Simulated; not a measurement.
## K2Se: band gap and smallest direct gap on path against volume per atom

Periodic Kohn-Sham DFT of a crystal at fixed atoms; Kohn-Sham levels at symmetry points; band -1 is the highest filled and +1 the lowest empty one at that point, spin up along a +z start moment. The results are calculated, by an electronic-structure code.

Cell of the first row (space group Fm-3m, No. 225):
```
K2Se
1.0
      0.0000     3.7597     3.7597
      3.7597     0.0000     3.7597
      3.7597     3.7597     0.0000
K Se
2 1
Direct
  0.25000 0.25000 0.25000
  0.75000 0.75000 0.75000
  0.00000 0.00000 0.00000
```

Settings of every row: method all-electron LAPW; functional LDA; relativity scalar; k mesh 6x6x6; filling fermi-dirac; smearing width 0.03 eV; basis error target 1 meV/atom; nucleus gaussian.

Atom start moment: 0 on all atoms.

Limits: semilocal functionals tend to give too small a gap; no spin-orbit coupling, which shifts gaps with heavier elements (K2Se).

```csv
row,volume per atom (Å³),band gap (eV),smallest direct gap on path (eV)
1,35.428,2.02,2.219
2,36.182,?,?
3,36.936,1.936,2.095
4,37.313,1.916,2.066
5,37.69,1.896,2.038
6,38.067,1.876,2.01
7,38.444,1.857,1.982
8,39.197,1.818,1.93
9,39.951,1.781,1.879
```

Question: what band gap and smallest direct gap on path should row 2 give?

Worked fit of band gap. Take t = volume per atom − 38, in Å³. The shown rows have t = -2.572, -1.064, -0.687, -0.31, 0.067, 0.444, 1.197, 1.951. Least squares give band gap = 1.8796 − 0.05229 × t + 0.00088 × t² eV; a straight line predicts inner rows, each left out in turn, worse (root mean square 0.0014 against 0.00031 eV). All shown rows lie on it to the printed digit. The withheld row has t = -1.818, so the fit gives 1.8796 − 0.05229 × (-1.818) + 0.00088 × (-1.818)² = 1.978 eV.

The calculation gave 1.977 eV. The fit lies 0.001 eV (0.42 % of the column's range) above it, one unit of the last digit.

Worked fit of smallest direct gap on path. Take t = volume per atom − 38, in Å³. The shown rows have t = -2.572, -1.064, -0.687, -0.31, 0.067, 0.444, 1.197, 1.951. Least squares give smallest direct gap on path = 2.0146 − 0.07369 × t + 0.00223 × t² eV; a straight line predicts inner rows, each left out in turn, worse (root mean square 0.0036 against 0.00049 eV). The rows lie off it by 0.000, -0.001, 0.000, 0.000, 0.000, 0.000, 0.000, 0.000. The withheld row has t = -1.818, so the fit gives 2.0146 − 0.07369 × (-1.818) + 0.00223 × (-1.818)² = 2.156 eV.

The calculation gave 2.156 eV. The fit meets it to the printed digit.

Time and hardware: 9 timed runs behind this (inputs of 3 atoms) took 8.3 to 20 s of wall time each (median 8.8 s), on one thread of Arm Neoverse V1 or Arm Neoverse V2. Launch command: `dft run input.yaml --threads 1 --pin off --max-ram 4096MiB --backend cpu --events-out ev --progress --plain --runs-dir out`. The hosts were shared, and the program was a development build.
